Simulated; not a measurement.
## ScBi (Fm-3m)

All numbers below come from DFT PBE, scalar-relativistic, plane waves, PAW.

Plane waves to 420 eV, a k mesh through Γ of 12×12×12 on the computed 2-atom cell and Gaussian smearing (0.10 eV); no spin polarisation.

The structure is relaxed at this level of theory with its symmetry kept. Whether it is the stable form of this composition wasn't checked.

```
Sc Bi
1.0
     0.00000    3.01578    3.01578
     3.01578    0.00000    3.01578
     3.01578    3.01578    0.00000
Sc Bi
1 1
Direct
  0.50000 0.50000 0.50000
  0.00000 0.00000 0.00000
```

```json
{"Space group": "Fm-3m (No. 225)", "Volume per atom": "27.43 Å³", "Formation energy from the elements' standard states (uncorrected)": "-0.682 eV/atom", "Kohn–Sham band gap": "none (metal)", "Density of states at the Fermi level": "0.38 states/eV per cell", "Löwdin character within 0.5 eV of the Fermi level": "Sc 3d 72 %, Bi 6p 23 %", "Bader charges (e)": "Sc (1 in the cell) 1.44, Bi (1 in the cell) -1.44"}
```

Spin-orbit coupling is left out, which matters for the bands of heavy elements.

Cost: 1 run of about 0.62 core-minutes, on Arm Neoverse N1 (shared hosts).